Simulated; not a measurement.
**TiPd: convergence with scf exx energy threshold**

TiPd:

```
Pd Ti
1.0
     3.18000    0.00000    0.00000
     0.00000    3.18000    0.00000
     0.00000    0.00000    3.18000
Pd Ti
1 1
Direct
  0.00000 0.00000 0.00000
  0.50000 0.50000 0.50000
```

| Quantity | Value |
| --- | --- |
| Program | unnamed code |
| Task | convergence study |
| Functional | PBE0 |
| Potentials or basis | built-in PAW |
| Cutoff | 420 eV (not typed: the program's choice for these potentials) |
| k mesh | 4 × 4 × 4 |
| Occupations | gaussian, width 0.05 eV |
| Spin | no spin polarisation |

These are the settings of the first run; the series varies scf exx energy threshold, with any setting tied to it.

Hardware: 2 threads of Intel(R) Xeon(R) Processor @ 2.50GHz (Skylake/Cascade Lake), with other jobs on the host.

| scf exx energy threshold | energy less the tightest run, at zero smearing (meV/atom) | SCF cycles | CPU time (s) | peak memory (GiB) |
| --- | --- | --- | --- | --- |
| 0.01 | 0.00 | 32 | 36 | 0.66 |
| 0.001 | 0.00 | 34 | 36 | 0.66 |
| 0.0001 | 0.00 | 37 | 41 | 0.66 |
| 1e-05 | 0.00 | 32 | 39 | 0.66 |
| 1e-06 | 0.00 | 35 | 40 | 0.66 |
| 1e-07 | 0.00 | 38 | 41 | 0.66 |

Against the tightest run, the energy stays within 1 meV/atom from 0.01 on. The tightest run that finished is the yardstick and may itself not be fully converged.

Caveat, for the tightest run too: the k mesh is coarse (spacing up to 0.49 Å⁻¹), so the values aren't converged, least of all with exact exchange.
